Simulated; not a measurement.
# WS2: do energies and stresses tell the same story?

Computed with an electronic-structure code, DFT PBE+D3(BJ), scalar-relativistic, plane waves, PAW.

Plane waves to 420 eV, a k mesh through Γ of 12×12×4 on the computed 6-atom cell and Gaussian smearing (0.02 eV); no spin polarisation.

Relaxed cell: P6_3/mmc, a = 3.154 Å, b = 3.154 Å, c = 12.136 Å, α = 90.00°, β = 90.00°, γ = 120.00°, 6 atoms in the primitive cell.

Energies at zero smearing and pressures from the stress tensor, at volumes with shape and atoms relaxed:
```
V (Å³/atom) E − E(first) (meV/atom) P (GPa)
     15.335                     0.00    11.79
     15.858                   -31.29     7.60
     16.381                   -50.48     4.31
     16.904                   -60.31     1.83
     17.427                   -63.14     0.00
     17.949                   -61.03    -1.30
     18.472                   -55.70    -1.98
     19.169                   -45.93    -2.44
```

Problem. Check P = −dE/dV between neighbouring volumes, and get the bulk modulus from the pressures alone.

Solution. With 1 eV/Å³ = 160.2 GPa:
```
middle V (Å³/atom)  −ΔE/ΔV (GPa) mean P (GPa)
            15.597         9.588         9.697
            16.120         5.883         5.959
            16.642         3.011         3.070
            17.165         0.868         0.914
            17.688        -0.648        -0.650
            18.211        -1.632        -1.641
            18.821        -2.247        -2.208
```

The two differ by 0.11 GPa at most. The mean of two end pressures misses the average over a step by about ΔV² P″/12, up to 0.08 GPa here; with that taken off 0.04 GPa remains, from the finite cutoff, the mesh or the relaxation's tolerance. Around V = 17.427 Å³/atom, the two neighbours give B = −V ΔP/ΔV = 17.427 × 3.13 / 1.046 = 52.1 GPa, against B0 = 48.4 GPa from the Birch–Murnaghan fit of the energies, which describes these points poorly (B0' = 11.2).

Spin–orbit coupling is left out, which can shift energies with elements as heavy as these.

Wall times with 6 atoms in the input, where recorded: PBE+D3(BJ) cell relaxation, 29 s; PBE+D3(BJ) fixed-volume relaxation (7 runs), 39 to 55 s each; PBE+D3(BJ) single point, 92 s. They ran on one thread of Arm Neoverse V2. Launch command: `dft run input.yaml --threads 1 --pin off --max-ram 2560MiB --backend cpu --events-out ev --progress --plain --runs-dir out`. Each time covers all that its run computed. The hosts were shared, and the program was a development build.
